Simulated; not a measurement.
# Al3Pd (Pm-3m): a series of runs, part 2 of 2

**3. Relaxation of cell and atoms, PBEsol, target pressure 2 GPa, at which the enthalpy is minimised**

The input, input.yaml:

```yaml
crystal:
  lattice:
    - [3.94691, 0.0, 0.0]
    - [0.0, 3.94691, 0.0]
    - [0.0, 0.0, 3.94691]
  atoms:
    - { symbol: Pd, position: [0.0, 0.0, 0.0] }
    - { symbol: Al, position: [0.5, 0.5, 0.0] }
    - { symbol: Al, position: [0.5, 0.0, 0.5] }
    - { symbol: Al, position: [0.0, 0.5, 0.5] }
hamiltonian:
  xc: pbesol
  pseudopotentials: { kind: paw }
kpoints:
  mp_grid: { grid: [7, 7, 7] }
scf:
  occupations: { method: fermi_dirac, width: 0.05 }
output:
  forces: true
  stress: true
  eigenvalues: true
  write_density: true
  write_potential: true
  elf: true
  volumetric_format: npy
relax:
  f_tol: 0.01
  max_steps: 40
  cell: { stress_tol: 0.05, p_target: 2.0 }
```

Potentials or basis: built-in PAW.

Command:

```sh
$ dft run input.yaml --threads 2 --pin off --max-ram 5632MiB --backend cpu --events-out ev --progress --plain --runs-dir out
```

Standard output:

```text
Warning: RAYON_NUM_THREADS=2 ignored (pool sized by the plan → 2); use --threads N
Engine: dft, x86_64-unknown-linux-gnu
Pseudopotentials: kind: paw
Pseudopotential: Pd, paw, valence charge 18, recommended cutoff 420 eV (normal), Pd.paw
Pseudopotential: Al, paw, valence charge 3, recommended cutoff 420 eV (normal), Al.paw
Functional definition: PBEsol
  exchange = pbesol_x
  correlation = pbesol_c
Crystal: 4 atoms, lattice volume = 61.485 Å³
Basis set: ecut = 420 eV, 1213 PW (Γ), exchange–correlation on 54×54×54 points (8 copies of the dense FFT grid, shifted against one another)
Bands: 18, of which v1, the nominal top of the filled ones, is band 14 counted from 1 (13 counted from 0)
Symmetry: 48 space group operations
Space group: Pm-3m (ITA 221), of the structure as read, at distance tolerance 3.9e-5 Å
[... 98 lines left out ...]
  P = ⅓ Tr σ = 1.9804 GPa (19.804 kbar)
--- Band table (eV; the first three rows and the last of 20) ---
  k-point 0: bands = ["-73.2044", "-38.9616", "-38.9616", "-38.9616", "0.7528", "6.8205", "6.8205", "8.2251", "8.2251", "8.2251", "9.6856", "9.6856", "9.6856", "12.0404", "14.0215", "14.0215", "18.0039", "18.0039"]
  k-point 1: bands = ["-73.2044", "-38.9623", "-38.9616", "-38.9616", "0.9574", "6.5429", "6.8834", "7.9848", "7.9848", "8.2408", "8.9034", "10.1069", "10.1069", "12.6399", "13.9717", "14.9207", "17.0898", "17.0898"]
  k-point 2: bands = ["-73.2043", "-38.9637", "-38.9615", "-38.9615", "1.5618", "5.3920", "7.0329", "7.6315", "7.6315", "8.2765", "8.5854", "11.0138", "11.0138", "12.8900", "13.8262", "15.3286", "15.3286", "16.6689"]
  k-point 19: bands = ["-73.2042", "-38.9643", "-38.9642", "-38.9642", "5.1730", "5.8333", "5.8333", "7.4166", "7.7219", "7.9765", "7.9765", "9.0741", "9.0741", "11.0457", "11.6119", "11.6119", "12.2374", "22.2258"]
--- Relaxed structure (4 steps of the walk, 4 accepted, 1 SCFs on fresh bases) ---
  F+E_penalty+E_count = -8481.65361509 eV   max|allowed force component| = 3.254e-30 eV/Å   (the final SCF, on the basis selected at the relaxed cell)
  cell:  # Å, volume = 59.4955 Å³
    - [3.903864349991541, 4.012354050806727e-36, 5.135813185032629e-34]
    - [-2.527783052008247e-34, 3.903864349991541, 3.209883240645393e-35]
    - [4.49383653690355e-34, 3.209883240645393e-35, 3.903864349991541]
  atoms:
    - { symbol: Pd, position: [-5.591195968346699e-36, 1.2262509339677223e-35, 1.524871627731097e-36] }
    - { symbol: Al, position: [0.5, 0.5, -2.541452712885625e-36] }
    - { symbol: Al, position: [0.5, -1.4168598874339643e-35, 0.5] }
    - { symbol: Al, position: [2.5414527128804934e-36, 0.5, 0.5] }
```

rho_z.tsv:

```text
# z_ang	rho[e/angstrom^3]
# format = dft-planar-average/11
# lattice	3.903864350	0.000000000	0.000000000
# lattice	-0.000000000	3.903864350	0.000000000
# lattice	0.000000000	0.000000000	3.903864350
# sites	4
# site	46	-0.000000000	0.000000000	0.000000000
# site	13	1.951932175	1.951932175	0.000000000
# site	13	1.951932175	-0.000000000	1.951932175
# site	13	0.000000000	1.951932175	1.951932175
0.000000	1.208539e0
0.144588	1.149019e0
0.289175	9.841923e-1
0.433763	7.558042e-1
0.578350	5.306315e-1
0.722938	3.713005e-1
[... 19 lines left out ...]
3.614689	9.841923e-1
3.759277	1.149019e0
```

v_z.tsv:

```text
# z_ang	v_es[eV]	v_tot[eV]
# format = dft-planar-average/11
# xc	pbesol
# density_cutoff_ev	1680
# datasets	Pd=:simpson_from_first_knot:soft:shift=-946360	Al=:simpson_from_first_knot:soft:shift=-732380
# lattice	3.903864350	0.000000000	0.000000000
# lattice	-0.000000000	3.903864350	0.000000000
# lattice	0.000000000	0.000000000	3.903864350
# sites	4
# site	46	-0.000000000	0.000000000	0.000000000
# site	13	1.951932175	1.951932175	0.000000000
# site	13	1.951932175	-0.000000000	1.951932175
# site	13	0.000000000	1.951932175	1.951932175
0.000000	2.712882e-1	-1.262151e1
0.144588	6.678353e-1	-1.211443e1
0.289175	1.753847e0	-1.070472e1
0.433763	3.316519e0	-8.650056e0
0.578350	5.203541e0	-6.198989e0
0.722938	7.187818e0	-3.746579e0
[... 19 lines left out ...]
3.614689	1.753847e0	-1.070472e1
3.759277	6.678353e-1	-1.211443e1
```

Wall time 2.4 s (2 threads of Intel Xeon 6975P-C (Granite Rapids), shared host); peak memory 0.38 GiB.

What came out:

| Quantity | Value |
| --- | --- |
| Free energy | -8481.6536 eV |
| Relaxed volume | 14.87 Å³/atom |
| Relaxed cell | a = 3.904 Å, b = 3.904 Å, c = 3.904 Å, α = 90.00°, β = 90.00°, γ = 90.00° |
| Space group after relaxing (to 0.05 Å) | Pm-3m (No. 221) |
| Energy change on relaxing (the enthalpy is what falls) | -0.0 meV/atom |
| Ionic steps | 5 |
| Pressure after relaxing | 2.0 GPa |
| Band gap on the k mesh | none (metal or under the smearing width) |

The path:
```
step  energy change (eV)  largest force (eV/Å)  volume (Å³)
   1              0.0000                0.0000        61.49
   2              0.0122                0.0000        58.74
   3             -0.0013                0.0000        59.54
   4             -0.0008                0.0000        59.50
   5             -0.0001                0.0000        59.50
```

Final structure:
```
CELL_PARAMETERS angstrom
3.90386 0.00000 0.00000
0.00000 3.90386 0.00000
0.00000 0.00000 3.90386
ATOMIC_POSITIONS crystal
Pd 0.00000 0.00000 0.00000
Al 0.50000 0.50000 0.00000
Al 0.50000 0.00000 0.50000
Al 0.00000 0.50000 0.50000
```

Caveat: the plane-wave basis is chosen anew once the cell has moved, so the energies of steps on either side of that aren't comparable; the PAW data sets come from PBE, with cores solved anew for the run's functional, which leaves a small shift of forces and pressure.

**4. Relaxation of cell and atoms, PBEsol, target pressure 5 GPa, at which the enthalpy is minimised**

input.yaml, as its differences from that of step 3:

```diff
@@ -21,6 +21,2 @@
   eigenvalues: true
-  write_density: true
-  write_potential: true
-  elf: true
-  volumetric_format: npy
 relax:
@@ -28,2 +24,2 @@
   max_steps: 40
-  cell: { stress_tol: 0.05, p_target: 2.0 }
+  cell: { stress_tol: 0.05, p_target: 5.0 }
```

Command:

```sh
$ dft run input.yaml --threads 2 --pin off --max-ram 5632MiB --backend cpu --events-out ev --progress --plain --runs-dir out
```

Run time: 2.4 s. Hardware: 2 threads of Intel Xeon 6975P-C (Granite Rapids), shared host; peak memory 0.38 GiB.

The run converged. Its results:

```yaml
Free_energy: -8481.6253 eV
Relaxed_volume: 14.54 Å³/atom
Relaxed_cell: a = 3.875 Å, b = 3.875 Å, c = 3.875 Å, α = 90.00°, β = 90.00°, γ = 90.00°
Space_group_after_relaxing_to_0.05_Å: Pm-3m (No. 221)
Energy_change_on_relaxing_the_enthalpy_is_what_falls: +7.1 meV/atom
Ionic_steps: 5
Pressure_after_relaxing: 5.0 GPa
Band_gap_on_the_k_mesh: none (metal or under the smearing width)
```

Step by step:
| step | energy change (eV) | largest force (eV/Å) | volume (Å³) |
| --- | --- | --- | --- |
| 1 | 0.0000 | 0.0000 | 61.49 |
| 2 | 0.0906 | 0.0000 | 56.68 |
| 3 | 0.0233 | 0.0000 | 58.31 |
| 4 | 0.0272 | 0.0000 | 58.17 |
| 5 | 0.0282 | 0.0000 | 58.17 |

Final structure:
```yaml
crystal:
  lattice:
    - [3.87476, 0.00000, 0.00000]
    - [0.00000, 3.87476, 0.00000]
    - [0.00000, 0.00000, 3.87476]
  atoms:
    - { symbol: Pd, position: [0.00000, 0.00000, 0.00000] }
    - { symbol: Al, position: [0.50000, 0.50000, 0.00000] }
    - { symbol: Al, position: [0.50000, 0.00000, 0.50000] }
    - { symbol: Al, position: [0.00000, 0.50000, 0.50000] }
```

Levels at points of the mesh, in eV from the Fermi level:
```
           k point  band 11  band 12  band 13  band 14  band 15  band 16
(0.00, 0.00, 0.00)    -2.46    -2.46    -2.46    -0.11     2.03     2.03
```

Caveat: the plane-wave basis is chosen anew once the cell has moved, so the energies of steps on either side of that aren't comparable; the PAW data sets come from PBE, with cores solved anew for the run's functional, which leaves a small shift of forces and pressure.

**5. Relaxation of cell and atoms, PBEsol, target pressure 10 GPa, at which the enthalpy is minimised**

input.yaml, as its differences from that of step 4:

```diff
@@ -24,2 +24,2 @@
   max_steps: 40
-  cell: { stress_tol: 0.05, p_target: 5.0 }
+  cell: { stress_tol: 0.05, p_target: 10.0 }
```

Command:

```sh
$ dft run input.yaml --threads 2 --pin off --max-ram 5632MiB --backend cpu --events-out ev --progress --plain --runs-dir out
```

It took 2.9 s on 2 threads of Intel Xeon 6975P-C (Granite Rapids), shared host; peak memory 0.38 GiB.

The run converged. Its results:

```yaml
Free_energy: -8481.5368 eV
Relaxed_volume: 14.06 Å³/atom
Relaxed_cell: a = 3.832 Å, b = 3.832 Å, c = 3.832 Å, α = 90.00°, β = 90.00°, γ = 90.00°
Space_group_after_relaxing_to_0.05_Å: Pm-3m (No. 221)
Energy_change_on_relaxing_the_enthalpy_is_what_falls: +29.2 meV/atom
Ionic_steps: 6
Pressure_after_relaxing: 10.0 GPa
Band_gap_on_the_k_mesh: none (metal or under the smearing width)
```

Step by step:
| step | energy change (eV) | largest force (eV/Å) | volume (Å³) |
| --- | --- | --- | --- |
| 1 | 0.0000 | 0.0000 | 61.49 |
| 2 | 0.3770 | 0.0000 | 53.35 |
| 3 | 0.0917 | 0.0000 | 56.66 |
| 4 | 0.1134 | 0.0000 | 56.29 |
| 5 | 0.1152 | 0.0000 | 56.26 |
| 6 | 0.1167 | 0.0000 | 56.26 |

Final structure:
```
Pd Al
1.0
     3.83174    0.00000    0.00000
     0.00000    3.83174    0.00000
     0.00000    0.00000    3.83174
Pd Al
1 3
Direct
  0.00000 0.00000 0.00000
  0.50000 0.50000 0.00000
  0.50000 0.00000 0.50000
  0.00000 0.50000 0.50000
```

Levels at points of the mesh, in eV from the Fermi level:
| k point | band 9 | band 10 | band 11 | band 12 | band 13 | band 14 | band 15 | band 16 | band 17 | band 18 |
| --- | --- | --- | --- | --- | --- | --- | --- | --- | --- | --- |
| (0.00, 0.00, 0.00) | -4.15 | -4.15 | -2.54 | -2.54 | -2.54 | -0.18 | 2.20 | 2.20 | 6.13 | 6.13 |

Caveat: the plane-wave basis is chosen anew once the cell has moved, so the energies of steps on either side of that aren't comparable; the PAW data sets come from PBE, with cores solved anew for the run's functional, which leaves a small shift of forces and pressure.

**6. The runs side by side**

```tsv
cell	target pressure (GPa)	gap on the mesh (eV)	pressure (GPa)
relaxed	0	none	0.0
relaxed to 2 GPa	2	none	2.0
relaxed to 5 GPa	5	none	5.0
relaxed to 10 GPa	10	none	10.0
```

Alike in all rows: task relaxation of cell and atoms; level PBEsol; potentials or basis built-in PAW; no spin polarisation; k mesh 7 × 7 × 7; cutoff (eV) 420; smearing fermi-dirac 0.05 eV.

Caveats: the plane-wave basis is chosen anew once the cell has moved, so the energies of steps on either side of that aren't comparable; the PAW data sets come from PBE, with cores solved anew for the run's functional, which leaves a small shift of forces and pressure.

Total energies depend on the potentials used, so only differences within one code and one set of settings carry meaning.
